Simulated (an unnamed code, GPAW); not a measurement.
# ReNCl4 with GLLB-SC from a Python script

These are simulated results from GPAW 26.7.0, not measurements. The cell began as a database structure and was relaxed with r2SCAN+rVV10 in plane waves (unnamed code). It may be hypothetical. All runs are without spin polarisation.

Space group I4 (No. 79), tetragonal; a = 8.217 Å, c = 4.003 Å in the conventional setting, 22.52 Å³ an atom. Re is surrounded by 2 N at 1.67–2.34 Å and 4 Cl at 2.29 Å; N is surrounded by 2 Re at 1.67–2.34 Å; Cl is surrounded by 1 Re at 2.29 Å.

GLLB-SC is a model potential. Its fundamental gap is the Kohn-Sham gap plus a derivative discontinuity, which the script evaluates at the band edges among the listed k points. Its total energy isn't variational and serves nothing here.

The script, run.py:

```python
import json
from ase import Atoms
from gpaw import GPAW, PW, FermiDirac

atoms = Atoms(['Re', 'N', 'Cl', 'Cl', 'Cl', 'Cl'],
              cell=[[-4.10838795, 4.10838795, 2.00138838], [4.10838795, -4.10838795, 2.00138838], [4.10838795, 4.10838795, -2.00138838]],
              scaled_positions=[[0.015093177, 0.015093177, 0.0], [0.431092435, 0.431092435, 0.0], [0.192059324, 0.851607176, 0.189208806], [0.851607176, 0.66239837, 0.659547852], [1.002850518, 0.192059324, 0.340452148], [0.66239837, 1.002850518, 0.810791194]],
              pbc=True)
calc = GPAW(mode=PW(400), xc='GLLBSC', kpts={'size': (6, 6, 6), 'gamma': True},
            occupations=FermiDirac(0.02), maxiter=100, legacy_gpaw=True, txt='gpaw.txt')
atoms.calc = calc
res = {'energy': atoms.get_potential_energy(force_consistent=True)}
res['electrons'] = calc.get_number_of_electrons()
res['k'] = calc.get_ibz_k_points().tolist()
res['levels'] = [calc.get_eigenvalues(kpt=i).tolist() for i in range(len(res['k']))]
points = [[0.0, 0.0, 0.0], [-0.5, 0.5, 0.0], [-0.5, 0.5, 0.5], [-0.309328, -0.309328, 0.309328], [-0.690672, 0.309328, 0.690672], [-0.75, 0.25, 0.25], [-0.5, 0.0, 0.5], [0.197917, 0.197917, 0.302083], [0.125, 0.125, -0.125]]
bands = calc.fixed_density(kpts=points, symmetry='off', nbands=round(res['electrons']) // 2 + 6, convergence={'bands': -2}, txt='bands.txt')
res['points'] = [bands.get_eigenvalues(kpt=i).tolist() for i in range(len(points))]
homo, lumo = bands.get_homo_lumo()
potential = calc.hamiltonian.xc.response.calculate_discontinuity_potential(homo, lumo)
res['discontinuity'] = bands.hamiltonian.xc.response.calculate_discontinuity(potential)
json.dump(res, open('results.json', 'w'))
print('free energy (eV):', round(res['energy'], 5))
```

Command: `python run.py`.

The log gpaw.txt, trimmed of paths, versions and times, then the last line on the terminal. An iter line gives the energy in eV and the logarithms of the changes of orbitals (plane waves alone) and density (c: converged):

```
___ ___ ___ _ _ _
 |   |   |_  | | | |

 | | | | | . | | | |

 |__ |  _|___|_____|  26.7.0
 |___|_|

Input parameters:
  kpts: {gamma: True,
         size: (6, 6, 6)}
  maxiter: 100
  mode: {ecut: 400.0,
         name: pw}
  occupations: {fixmagmom: False,
                name: fermi-dirac,
                width: 0.02}
  xc: GLLBSC

System changes: positions, numbers, cell, pbc, initial_charges, initial_magmoms

Initialize ...

species:
  Re:
    name:    Rhenium
    Z:       75.0
    valence: 13
    core:    62
    charge:  0.0  # [|e|]
    compensation charges:
      type: gauss
      rc: 0.42  # [Å]
      lmax: 2
    cutoffs:
      filter: 2.40  # [Å]
      core: 2.72  # [Å]
    projectors
    | kind |    occ | energy [eV] | rcut [Å] |

    |------|--------|-------------|----------|

    |   6s |  2.000 |      -8.570 |    1.376 |

    |   5p |  6.000 |     -49.184 |    1.376 |

    |   6p |  0.000 |      -3.149 |    1.376 |

    |   5d |  5.000 |      -7.787 |    1.307 |

    |    s |        |      18.641 |    1.376 |

    |    d |        |      19.424 |    1.307 |

    Using partial waves for Re as LCAO basis

  N:
    name:    Nitrogen
    Z:       7.0
    valence: 5
    core:    2
    charge:  0.0  # [|e|]
    compensation charges:
      type: gauss
      rc: 0.18  # [Å]
      lmax: 2
    cutoffs:
      filter: 1.11  # [Å]
      core: 0.96  # [Å]
    projectors
    | kind |    occ | energy [eV] | rcut [Å] |

    |------|--------|-------------|----------|

    |   2s |  2.000 |     -22.351 |    0.603 |

    |   2p |  3.000 |     -10.227 |    0.529 |

    |    s |        |       4.860 |    0.603 |

    |    p |        |      16.985 |    0.529 |

    |    d |        |       0.000 |    0.577 |

    Using partial waves for N as LCAO basis

  Cl:
    name:    Chlorine
    Z:       17.0
    valence: 7
    core:    10
    charge:  0.0  # [|e|]
    compensation charges:
      type: gauss
      rc: 0.25  # [Å]
      lmax: 2
    cutoffs:
      filter: 1.40  # [Å]
      core: 1.49  # [Å]
    projectors
    | kind |    occ | energy [eV] | rcut [Å] |

    |------|--------|-------------|----------|

    |   3s |  2.000 |     -24.525 |    0.794 |

    |   3p |  5.000 |     -12.463 |    0.794 |

    |    s |        |       2.686 |    0.794 |

    |    p |        |      14.748 |    0.794 |

    |    d |        |       0.000 |    0.794 |

    Using partial waves for Cl as LCAO basis

Reference energy: -505176.414947  # eV

Spin-paired calculation

Convergence criteria:
 Maximum [total energy] change in last 3 cyles: 0.0005 eV / valence electron
 Maximum integral of absolute [dens]ity change: 0.0001 electrons / valence electron
 Maximum integral of absolute [eigenst]ate change: 4e-08 eV^2 / valence electron
 Maximum number of scf [iter]ations: 100
 (Square brackets indicate name in SCF output, whereas a 'c' in
 the SCF output indicates the quantity has converged.)

Symmetries present (total): 4

  ( 1  1  1)  ( 1  0  0)  ( 0  1  0)  ( 0  0 -1)
  ( 0  0 -1)  ( 0  1  0)  ( 1  0  0)  ( 1  1  1)
  (-1  0  0)  ( 0  0  1)  (-1 -1 -1)  ( 0 -1  0)

216 k-points: 6 x 6 x 6 Monkhorst-Pack grid + [1/12,1/12,1/12]
36 k-points in the irreducible part of the Brillouin zone
       k-points in crystal coordinates                weights
   0:     0.00000000    0.00000000    0.00000000          1/216
   1:     0.16666667   -0.16666667    0.00000000          4/216
   2:     0.16666667   -0.16666667    0.16666667          4/216
   3:     0.16666667    0.00000000    0.00000000          8/216
   4:     0.16666667    0.16666667   -0.16666667          2/216
   5:     0.33333333   -0.33333333   -0.16666667          4/216
   6:     0.33333333   -0.33333333    0.00000000          4/216
   7:     0.33333333   -0.33333333    0.16666667          4/216
   8:     0.33333333   -0.33333333    0.33333333          4/216
   9:     0.33333333   -0.16666667   -0.16666667          8/216
          ...
  35:     0.50000000    0.50000000    0.50000000          1/216

Wave functions: Plane wave expansion
  Cutoff energy: 400.000 eV
  Number of coefficients (min, max): 2436, 2474
  Pulay-stress correction: 0.000000 eV/Ang^3 (de/decut=0.000000)
  Using FFTW library
  ScaLapack parameters: grid=1x1, blocksize=None
  Wavefunction extrapolation:
    Improved wavefunction reuse through dual PAW basis

Occupation numbers: Fermi-Dirac:
  width: 0.0200  # eV

Eigensolver
   Davidson(niter=2)

Densities:
  Coarse grid: 30*30*30 grid
  Fine grid: 60*60*60 grid
  Total Charge: 0.000000

Density mixing:
  Method: separate
  Backend: msr1
  Linear mixing parameter: 0.05
  old densities: 10
  Width of damping distribution: 1.1
  Damping of long wavelength oscillations: 20

Hamiltonian:
  XC and Coulomb potentials evaluated on a 60*60*60 grid
  Using the GLLBSC Exchange-Correlation functional
  External potential:
    NoExternalPotential

XC parameters: GLLBSC functional being used consists of
  -----------------------------------------------------------------------
  | Weight | Module     | Description                                   |

  -----------------------------------------------------------------------
  |  1.000 | SCREENING  | GGA_X_PBE_SOL with 2 nearest neighbor stencil |

  |  1.000 | RESPONSE   | eps=0.0500 eV                                 |

  |  1.000 | XC         | GGA_C_PBE_SOL with 2 nearest neighbor stencil |

  -----------------------------------------------------------------------

Total number of cores used: 1

Number of atoms: 6
Number of atomic orbitals: 32
Number of bands in calculation: 32
Number of valence electrons: 46
Bands to converge: occupied

... initialized

Initializing position-dependent things.

Density initialized from atomic densities
Creating initial wave functions:
  32 bands from LCAO basis set
Positions:
   0 Re     0.000000   -0.000000    0.060415    ( 0.0000,  0.0000,  0.0000)
   1 N      0.000000   -0.000000    1.725567    ( 0.0000,  0.0000,  0.0000)
   2 Cl     3.487022   -1.932335    1.710102    ( 0.0000,  0.0000,  0.0000)
   3 Cl     1.932335    3.487022    1.710102    ( 0.0000,  0.0000,  0.0000)
   4 Cl    -1.932335    4.729754    1.710102    ( 0.0000,  0.0000,  0.0000)
   5 Cl     4.729754    1.932335    1.710102    ( 0.0000,  0.0000,  0.0000)

Unit cell:
           periodic     x           y           z      points  spacing
  1. axis:    yes   -4.108388    4.108388    2.001388    30     0.1200
  2. axis:    yes    4.108388   -4.108388    2.001388    30     0.1200
  3. axis:    yes    4.108388    4.108388   -2.001388    30     0.1937

  Lengths:   6.145182   6.145182   6.145182
  Angles:   96.088827  96.088827 141.985940

Effective grid spacing dv^(1/3) = 0.1711

iter:   1   -35.676469
iter:   2   -36.736915   -1.03  -1.06
iter:   3   -47.672616   +0.34  -1.01
iter:   4   -32.077418   -0.70  -0.93
iter:   5   -30.648479   -1.07  -1.23
iter:   6   -29.752646   -1.77  -1.61
iter:   7   -29.684065   -2.17  -1.61
iter:   8   -29.835230   -2.46  -1.53
iter:   9   -29.741303   -1.85  -1.50
iter:  10   -29.796616   -2.38  -2.39
iter:  11   -29.773783   -3.31  -2.35
iter:  12   -29.740295   -3.44  -2.46
iter:  13   -29.764572   -4.30  -2.73
iter:  14   -29.769131   -4.95  -3.35
iter:  15   -29.774891c  -4.87  -3.50
iter:  16   -29.773945c  -5.68  -3.63
iter:  17   -29.773140c  -5.69  -3.74
iter:  18   -29.773774c  -6.42  -3.94
iter:  19   -29.774173c  -6.76  -4.11c
iter:  20   -29.774456c  -6.56  -4.20c
iter:  21   -29.774364c  -7.37  -4.58c
iter:  22   -29.774270c  -7.53c -5.00c

Converged after 22 iterations.

Energy contributions relative to reference atoms: (reference = -505176.414947)

Kinetic:        +61.229870
Potential:      -63.134415
External:        +0.000000
XC:             -27.903891
Entropy (-ST):   -0.000000
Local:           +0.034166
SIC:             +0.000000
--------------------------
Free energy:    -29.774270
Extrapolated:   -29.774270

GLLBSC response reference energy: -0.91235 eV (from HOMO)

Showing only first 2 kpts
 Kpt  Band  Eigenvalues  Occupancy
  0    21     -1.12903    2.00000
  0    22     -1.12880    2.00000
  0    23      0.40874    0.00000
  0    24      2.21316    0.00000

  1    21     -1.18590    2.00000
  1    22     -1.12153    2.00000
  1    23      0.48121    0.00000
  1    24      2.20244    0.00000

Fermi level: -0.21664

Gap: 1.321 eV
Transition (v -> c):
  (s=0, k=17, n=22, [0.33, 0.33, 0.17]) -> (s=0, k=0, n=23, [0.00, 0.00, 0.00])
Direct/indirect transitions are different
Direct gap: 1.511 eV
Transition at: (s=0, k=4, n=22, [0.17, 0.17, -0.17])

free energy (eV): -29.77427
```

The gap in the log is over the mesh alone; results.json adds the listed points. GLLB-SC gives a gap of 1.81 eV (1.299 eV Kohn-Sham over the listed points plus 0.516 eV discontinuity). On the same cell, plane-wave PBE (unnamed code, 8×8×8 k points and the special points) gives a gap of 0.99 eV and r2SCAN a gap of 1.15 eV; on shared hosts these took about 29 and 65 core-seconds on the 6-atom cell. Spin-orbit coupling, left out in all these runs, can cut or reorder the gap by tenths of an eV, up to about 1 eV with Pb or Bi.

Spin-orbit coupling is left out, which matters wherever the heavy atoms make up the band edges.
